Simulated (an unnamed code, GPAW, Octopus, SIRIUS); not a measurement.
**One calculation of MnAu, 4 ways**

```xyz
2
Lattice="3.2078 0.0000 0.0000 0.0000 3.2078 0.0000 0.0000 0.0000 3.2078" Properties=species:S:1:pos:R:3 pbc="T T T"
Au    0.0000    0.0000    0.0000
Mn    1.6039    1.6039    1.6039
```

The cell comes from a database or a generator and needn't be the stable form of this composition.

Alike in all runs: task single point; functional PBEsol; k mesh 8 × 8 × 8; occupations fermi-dirac, width 0.05 eV; collinear spin, ferromagnetic start; no spin-orbit coupling. Pressure is positive in compression and, in plane waves, holds the error of the finite cutoff.

```tsv
program and potentials	plane-wave cutoff (eV)	notes	band gap (eV)	pressure (GPa)	net moment per atom (μB)
Octopus, pseudodojo_pbesol (PseudoDojo 0.4, PBEsol)	-	17 valence electrons an atom on average	no gap	-	2.05
SIRIUS, PseudoDojo 0.4.1 PBEsol standard (scalar relativistic)	1307	17 valence electrons an atom on average	?	?	?
GPAW, PAW data sets generated for this functional	600	13 valence electrons an atom on average; this data set often lies off other programs	no gap	-5.16	2.01
unnamed code, all-electron LAPW, scalar-relativistic	-	-	no gap	-6.05	2.03
```

Q: Estimate from the other rows what the run with SIRIUS, PseudoDojo 0.4.1 PBEsol standard (scalar relativistic) gave.

A: No band gap; pressure -5.64 GPa; net moment per atom 2.05 μB. The other rows, which needn't bracket it: pressure -6.05 to -5.16; net moment per atom 2.01 to 2.05.

Wall-clock times with 2 atoms in the input: PBEsol single point in the unnamed code, 19 s on 2 threads, on Arm Neoverse processors. Time covers all that its run computed. The hosts were shared with other jobs. The unnamed code was a development build.
